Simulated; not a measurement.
**How much do the gradients of In2O3 with an In vacancy depend on the method?**

Cell: a supercell of In2O3 (corundum type, R-3c) built from a COD entry, with the ions relaxed around the defect (PBE).

Space group R3:H (No. 146); a = 10.9740, c = 14.5100 Å, γ = 120.00°.

```
site  Wyckoff  site symmetry       x       y       z
 In1       9b              1  0.1707  0.8308  0.6911
 In4       3a             3.  0.0000  0.0000  0.1569
 In5       9b              1  0.1672  0.8359  0.4742
 In8       3a             3.  0.0000  0.0000  0.6433
 In9       9b              1  0.8415  0.1577  0.3120
In12       3a             3.  0.0000  0.0000  0.8618
In13       9b              1  0.8380  0.1657  0.5218
 O16       9b              1  0.8140  0.9786  0.5852
 O17       9b              1  0.3198  0.4805  0.5816
 O18       9b              1  0.1546  0.1610  0.2429
 O19       9b              1  0.3167  0.9800  0.5851
 O28       9b              1  0.1912  0.0202  0.4205
 O29       9b              1  0.6861  0.5129  0.4146
 O30       9b              1  0.8504  0.8536  0.7509
 O31       9b              1  0.6830  0.0134  0.4137
```

One atom of each set is listed; the run and its k-mesh use a cell of 39 atoms with edges of 7.97, 7.97, 7.97 Å.

First run. Computed with an electronic-structure code: DFT, PBE, plane waves and PAW, scalar-relativistic, 420 eV cutoff, Γ-centred 3×3×3 k-points, Fermi–Dirac smearing 0.01 eV, cell charge -3.

| site | V_zz (10²¹ V/m²) | η |
| --- | --- | --- |
| In1 | 5.73 | 0.98 |
| In4 | 1.98 | 0.00 |
| In5 | -7.75 | 0.90 |
| In9 | -5.49 | 0.73 |
| In12 | 7.39 | 0.00 |
| In13 | -13.54 | 0.33 |
| O16 | -4.72 | 0.45 |
| O17 | -4.33 | 0.70 |
| O18 | -8.35 | 0.46 |
| O19 | -4.09 | 0.28 |
| O28 | -6.63 | 0.72 |
| O29 | -4.68 | 0.68 |
| O30 | -4.16 | 0.50 |
| O31 | -5.28 | 0.59 |

Second run. The same atoms and settings, except that the functional is r2SCAN and the cutoff is 500 eV.

Question: Given the first result, estimate the second.

Answer: 

```tsv
site	V_zz	η	change of V_zz
In1	5.86	0.97	+0.13
In4	1.96	0.00	-0.02
In5	-7.93	0.90	-0.18
In9	-5.49	0.75	0.00
In12	7.53	0.00	+0.14
In13	-13.80	0.34	-0.26
O16	-4.54	0.44	+0.18
O17	-4.14	0.71	+0.19
O18	-8.01	0.47	+0.34
O19	-3.84	0.27	+0.25
O28	-6.43	0.72	+0.20
O29	-4.40	0.70	+0.28
O30	-3.95	0.51	+0.21
O31	-5.07	0.60	+0.21
```

The largest change of V_zz is on O18, from -8.35 to -8.01. In per cent, |V_zz| changes by -1 to +2 on In, -6 to -3 on O (all sites that start above 0.5). The table leaves out 1 of the 15 sites, with |V_zz| up to 5.34; their tensors move by 0.09 at most along any direction. The statements above cover all sites.

The defect repeats with the cell of 39 atoms, so it feels its images: sites between two images don't show the values beside a lone defect, and zeros or small values of η there can come from the images' arrangement. In and O carry a gradient in the pure host already, so the values there aren't the defect's effect alone. A uniform background compensates the cell's charge.
For the first run: Without spin–orbit coupling (the program notes it for In) the gradients can shift by some per cent, and by up to a factor of two, as the program warns. The cell keeps the host's lattice, where the PBE pressure is 6 GPa (in a charged cell this depends on the convention for the mean potential).
For the second run: Without spin–orbit coupling (the program notes it for In) the gradients can shift by some per cent, and by up to a factor of two, as the program warns.

Timing: of two timed runs behind this (inputs of 39 atoms), the shorter took 4.2 min of wall time and the longer 6.3 min, on one thread of Arm Neoverse V2. Launch command: `dft run input.yaml --threads 1 --pin off --max-ram 3072MiB --backend cpu --events-out ev --progress --plain --runs-dir out`. The machines were shared, so the times are rough. The program was a development build.
